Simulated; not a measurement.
# LiIn: further runs on the relaxed cell

The task here is to estimate one member of a computed series from the others.

Program: an electronic-structure code. Level of theory: DFT PBE, scalar-relativistic, plane waves, PAW. These are calculated values, not measurements.

1 further run of the same task is left out (set aside as unsound or not needed).

### The starting structure

It takes space group Fd-3m (No. 227, cubic). The conventional cell has a = 6.899 Å, b = 6.899 Å, c = 6.899 Å, α = 90.00°, β = 90.00°, γ = 90.00°. Around Li (site symmetry -43m) lie 4 Li at 2.99 Å and 4 In at 2.99 Å. In (site symmetry -43m) has 4 Li at 2.99 Å and 4 In at 2.99 Å as nearest neighbours.

Structure file:

```cif
data_structure
_symmetry_space_group_name_H-M 'Fd-3m:1'
_symmetry_Int_Tables_number 227
_cell_length_a 6.8990
_cell_length_b 6.8990
_cell_length_c 6.8990
_cell_angle_alpha 90.000
_cell_angle_beta 90.000
_cell_angle_gamma 90.000
_cell_volume 328.37
loop_
_atom_site_label
_atom_site_type_symbol
_atom_site_symmetry_multiplicity
_atom_site_Wyckoff_symbol
_atom_site_fract_x
_atom_site_fract_y
_atom_site_fract_z
_atom_site_occupancy
Li1 Li 8 a 0.50000 0.00000 0.50000 1
In1 In 8 b 0.00000 0.00000 0.50000 1
```

This cell was relaxed beforehand with the same method: volume 20.52 Å³/atom, gap on the mesh none (metal).

Set-up of the first run:

input.yaml

```yaml
crystal:
  lattice:
    - [0.0, 3.4495031947, 3.4495031947]
    - [3.4495031947, 0.0, 3.4495031947]
    - [3.4495031947, 3.4495031947, 0.0]
  atoms:
    - { symbol: Li, position: [0.5, 0.5, 0.5] }
    - { symbol: Li, position: [0.75, 0.75, 0.75] }
    - { symbol: In, position: [0.0, 0.0, 0.0] }
    - { symbol: In, position: [0.25, 0.25, 0.25] }
basis:
  ecutwfc: 420
kpoints:
  mp_grid: { grid: [12, 12, 12] }
  band_path:
    path:
      - [[0.0, 0.0, 0.0], [0.5, 0.0, 0.5], [0.625, 0.25, 0.625]]
      - [[0.375, 0.375, 0.75], [0.0, 0.0, 0.0], [0.5, 0.5, 0.5], [0.5, 0.25, 0.75], [0.5, 0.0, 0.5]]
    npoints: 14
hamiltonian:
  xc: pbe
scf:
  occupations: { method: gaussian, width: 0.1 }
  n_extra_bands: 10
output:
  forces: true
  stress: true
  eigenvalues: true
  populations: true
  dos: { projected: true, de: 0.02, nscf_kmesh: { grid: [18, 18, 18] } }
  bader: true
  write_density: true
  write_potential: true
  elf: true
  volumetric_format: npy
```

On the command line:

```sh
> dft run input.yaml --threads 1 --pin off --max-ram 2560MiB --backend cpu --events-out ev --progress --plain --runs-dir out
```

Steps of the session up to this table: Static run: bands, density of states and charges; The cell as listed, for comparison; Volume × 0.97; The cell scaled to 1.03 of its volume; Point at V/V0 = 0.94; Point at V/V0 = 1.06; Point at V/V0 = 0.91; The cell scaled to 1.10 of its volume; Point at V/V0 = 0.88.

One table of the session follows, with a row left open; its other results are not shown here.

It belongs to the step «Equation of state». 

| volume (Å³/atom) | energy above the lowest point (meV/atom) | pressure (GPa) |
| --- | --- | --- |
| 18.060 | 39.1 | 5.82 |
| 18.676 | 20.5 | 3.94 |
| 19.292 | ? | ? |
| 19.907 | 2.0 | 1.08 |
| 20.523 | 0.0 | 0.00 |
| 21.139 | 1.8 | -0.91 |
| 21.754 | 6.9 | -1.66 |
| 22.575 | 17.6 | -2.49 |

**Question.** Estimate the row for volume (Å³/atom) = 19.292.

Worked estimate for «energy above the lowest point (meV/atom)». A straight line through the neighbours (18.676, 20.5) and (19.907, 2.0) gives 20.5 + (2.0 − 20.5) × (19.292 − 18.676) / (19.907 − 18.676) = 11.2; a parabola fitted to 4 rows on both sides gives 8.5.

As computed: energy above the lowest point (meV/atom): 8.5; pressure (GPa): 2.37. In «energy above the lowest point (meV/atom)» the line misses by +2.7 and the parabola by 0.0.

Wall times with 4 atoms in the input, where recorded: PBE single point (9 runs), 15 s to 2.7 min each; PBE cell relaxation, 1.7 min. They ran on one thread (processor not recorded). Each time covers all that its run computed. The program was a development build.
